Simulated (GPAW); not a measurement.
HgS, 2 atoms in the cell. Symmetry: F-43m, No. 216, cubic system. Conventional cell: a = 5.852 Å, b = 5.852 Å, c = 5.852 Å, α = 90.00°, β = 90.00°, γ = 90.00°. Hg (site symmetry -43m) has 4 S at 2.53 Å as nearest neighbours. S (site symmetry -43m) is surrounded by 4 Hg at 2.53 Å. Measurements of this composition are mostly on another form, of space group No. 152.

| Property | Result |
| --- | --- |
| Program | GPAW 26.7.0 |
| Task | single point |
| Functional | PBE |
| Potentials or basis | GPAW PAW data sets (gpaw-data 1.2.1) |
| Cutoff | 600 eV |
| Basis | pw |
| k mesh | 10 × 10 × 10 |
| Occupations | fermi-dirac, width 0.05 eV |
| Spin | no spin polarisation |
| Maxiter | 50 |

Potentials or basis: GPAW PAW data sets (gpaw-data 1.2.1), pw.

The run is started by

```sh
$ OMP_NUM_THREADS=1 python run.py
```

Hardware: 1 thread of Arm Neoverse V2, with other jobs on the host.

**Question.** How long does it take, and how much memory?

**Answer.** Wall time 22 s on 1 thread of Arm Neoverse V2, with other jobs on the host, peak memory 0.2 GiB. Counts: scf iterations 10, plane waves 1695, bands 18, k points 47.
